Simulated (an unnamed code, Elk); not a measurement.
## Deep levels in SnAs

```yaml
crystal:
  lattice:
    - [0.00000, 2.84050, 2.84050]
    - [2.84050, 0.00000, 2.84050]
    - [2.84050, 2.84050, 0.00000]
  atoms:
    - { symbol: Sn, position: [0.00000, 0.00000, 0.00000] }
    - { symbol: As, position: [0.50000, 0.50000, 0.50000] }
```

Atom numbers follow the list: Sn1, As2.

The cell is COD entry 9008723, as deposited and not checked against the literature; nothing was relaxed. It differs from other determinations.

These are results of Elk 11.2.3 with local patches, DFT, PBE, all-electron APW+lo, Dirac cores, scalar-relativistic bands, not measurements.

Settings: a Γ-centred 9×9×9 k mesh, Fermi–Dirac smearing of 0.0544 eV, R·Kmax = 8 on the mean sphere radius, lmax = 10, no spin polarisation; the unnamed code's LAPW agrees with Elk's plain run of this crystal in finding no gap (where the two part, Elk's levels and gaps are left out).

Levels are Kohn–Sham eigenvalues in eV below the Fermi level. Cores are solved by the Dirac equation on point nuclei, without Breit or QED terms; the bands are scalar-relativistic. These are initial-state values: measured binding energies are usually larger (except deep s levels of the heaviest atoms), while splittings and shifts carry over better.

Sn1 (sphere radius 2.57 bohr, 48.04 e inside): 1s 28991.7, 2s 4372.1, 2p1/2 4083.5, 2p3/2 3852.9, 3s 840.42, 3p1/2 723.23, 3p3/2 681.11, 3d3/2 474.07, 3d5/2 465.38, 4s 129.66

**Question.** List the core levels of As2.

**Answer.** 1s 11710.8, 2s 1481.09, 2p1/2 1322.68, 2p3/2 1286.12, 3s 185.21, 3p1/2 132.00, 3p3/2 126.98.

**Question.** What are the spin–orbit splittings of the core shells of Sn1?

**Answer.** 2p 230.6 eV, 3p 42.1 eV, 3d 8.7 eV.

Shifts from these values (positive: deeper below the Fermi level) under changes of the run:

```tsv
change	Sn1 1s (eV)	Sn1 4s (eV)	As2 1s (eV)	As2 3p3/2 (eV)
volume scaled by 1.05	-0.03	-0.06	-0.06	-0.08
functional PBEsol	-15.30	-0.25	-9.47	-0.22
functional AM05	-31.83	-0.33	-19.19	-0.29
volume scaled by 0.95	+0.04	+0.07	+0.07	+0.09
```

Wall times with 2 atoms in the input: unnamed code, 21 s, on one thread of Arm Neoverse N1 (where recorded). Some hosts were shared, so the times are rough. The unnamed code was a development build.
